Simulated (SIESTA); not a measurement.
Write the native input for SIESTA 5.4.2 that does the following.

```yaml
Task: single point
Functional: PBEsol
Potentials_or_basis: PseudoDojo 0.4 standard (PBEsol files)
Basis: DZP (energy shift 0.003 Ry; two zetas on semicore shells)
Grid_cutoff: 800 Ry
Energy_shift: 0.003 Ry
k_mesh: 7 × 10 × 10
Occupations: fermi-dirac, width 0.05 eV
Spin: no spin polarisation
```

Crystal: TiSi.

```
Ti Si
1.0
     3.79895    0.00000    0.00000
     0.00000    1.80670    2.13948
     0.00000   -1.80670    2.13948
Ti Si
1 1
Direct
  0.00000 0.04484 0.04484
  0.50000 0.55666 0.55666
```

The cell comes from a database or a generator and needn't be the stable form of this composition.

One way to write it, as run:

TiSi.fdf

```
SystemName                      TiSi
SystemLabel                     TiSi
NumberOfSpecies                 2
NumberOfAtoms                   2
%block ChemicalSpeciesLabel
  1  22 Ti
  2  14 Si
%endblock ChemicalSpeciesLabel

LatticeConstant                 1.0 Ang
%block LatticeVectors
     3.7989490000     0.0000000000     0.0000000000
     0.0000000000     1.8066970000     2.1394810000
     0.0000000000    -1.8066970000     2.1394810000
%endblock LatticeVectors
AtomicCoordinatesFormat         Fractional
%block AtomicCoordinatesAndAtomicSpecies
     0.0000000000     0.0448360000     0.0448360000  1  Ti
     0.5000000000     0.5566640000     0.5566640000  2  Si
%endblock AtomicCoordinatesAndAtomicSpecies

%block kgrid.MonkhorstPack
    7   0   0  0.0
    0  10   0  0.0
    0   0  10  0.0
%endblock kgrid.MonkhorstPack
XC.Functional                   GGA
XC.Authors                      PBEsol
PAO.BasisSize                   DZP
PAO.EnergyShift                 0.003 Ry
Mesh.Cutoff                     800 Ry
OccupationFunction              FD
ElectronicTemperature           0.05 eV
MaxSCFIterations                120
SCF.MustConverge                false
SCF.Mixer.Method                Pulay
SCF.Mixer.Weight                0.25
SCF.Mixer.History               8
SCF.DM.Tolerance                5.0e-05
SCF.H.Tolerance                 1.0e-03 eV
WriteForces                     true
Charge.Mulliken                 end
Charge.Hirshfeld                end
Charge.Voronoi                  end
SaveRho                         true
SaveElectrostaticPotential      true
%block PAO.Basis
  Ti 5
  n=3 0 2
    3.151 0.000
  n=4 0 2
    8.703 0.000
  n=3 1 2
    3.568 0.000
  n=4 1 1
    8.703
  n=3 2 2
    6.267 0.000
%endblock PAO.Basis
```

Potentials or basis: PseudoDojo 0.4 standard (PBEsol files), DZP (energy shift 0.003 Ry; two zetas on semicore shells).

The run is started by

```sh
$ siesta < TiSi.fdf > TiSi.out 2>&1
```

It gave:

```json
{"Pressure": "-3.9 GPa", "Largest force": "0.048 eV/Å", "Band gap on the k mesh": "none (metal or under the smearing width)", "Hirshfeld charges": "Ti +0.04; Si -0.04 e", "Voronoi charges": "Ti +0.07; Si -0.07 e"}
```

Caveat: Mulliken charges of long-ranged orbitals can have an unphysical sign; the basis of atomic orbitals isn't converged, which shifts pressures, moduli and gaps.

It took 88 s on 1 thread of Arm Neoverse V2, with other jobs on the host, peak memory 0.35 GiB.
